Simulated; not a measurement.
Crystal: EuFe2As2.

```
Eu As Fe
1.0
     0.00000    2.77730    6.02950
     2.74915    0.00000    6.02950
     2.74915    2.77730    0.00000
Eu As Fe
1 2 2
Direct
  0.00000 0.00000 0.00000
  0.63680 0.63680 0.36320
  0.36320 0.36320 0.63680
  0.25000 0.25000 0.25000
  0.75000 0.75000 0.75000
```

```yaml
Program: an electronic-structure code
Task: relaxation of cell and atoms
Functional: RPBE
Dispersion: D4
Potentials_or_basis: built-in PAW
Cutoff: "420 eV (not typed: the program's choice for these potentials)"
k_mesh: 7 × 7 × 7
Occupations: fermi-dirac, width 0.05 eV
Spin: collinear spin, ferromagnetic start
Starting_moments: "[7.0, 0.0, 0.0, 3.0, 3.0] μB"
```

At the start: volume 18.41 Å³/atom.

Question: Where does the relaxation end?

Answer: It ends after 8 steps and the volume is 17.30 Å³/atom (-6.1 %); space group I4/mmm (No. 139, to 0.05 Å); moment 11.55 μB per cell.

The path:
| step | energy change (eV) | largest force (eV/Å) | volume (Å³) |
| --- | --- | --- | --- |
| 1 | 0.0000 | 0.5908 | 92.07 |
| 2 | -0.1312 | 0.0406 | 83.52 |
| 3 | -0.1510 | 0.1819 | 86.17 |
| 4 | -0.1550 | 0.0832 | 86.25 |
| 5 | -0.1575 | 0.0610 | 86.54 |
| 6 | -0.1584 | 0.0132 | 86.45 |
| 7 | -0.1585 | 0.0000 | 86.48 |
| 8 | -0.1560 | 0.0001 | 86.48 |

Final structure:
```yaml
crystal:
  lattice:
    - [0.00000, 2.69570, 5.95091]
    - [2.69560, 0.00000, 5.95091]
    - [2.69560, 2.69570, 0.00000]
  atoms:
    - { symbol: Eu, position: [0.00000, 0.00000, 0.00000] }
    - { symbol: As, position: [0.62683, 0.62683, 0.37317] }
    - { symbol: As, position: [0.37317, 0.37317, 0.62683] }
    - { symbol: Fe, position: [0.25000, 0.25000, 0.25000] }
    - { symbol: Fe, position: [0.75000, 0.75000, 0.75000] }
```

Caveat: the plane-wave basis is chosen anew once the cell has moved, so the energies of steps on either side of that aren't comparable; without U or exact exchange the f levels are misplaced, which can close gaps and shift moments and volumes; only a ferromagnetic start was run, and an antiferromagnetic order may lie lower in energy; the PAW data sets come from PBE, with cores solved anew for the run's functional, which leaves a small shift of forces and pressure.

Cost: the RPBE+D4 cell relaxation behind this (5 atoms in its input) took 2.1 min of wall time on 2 threads of Intel Xeon 6975P-C (Granite Rapids), with a peak memory of 1 GiB. The command was `dft run input.yaml --threads 2 --pin off --max-ram 5632MiB --backend cpu --events-out ev --progress --plain --runs-dir out`. The host was shared with other jobs. The program was a development build.
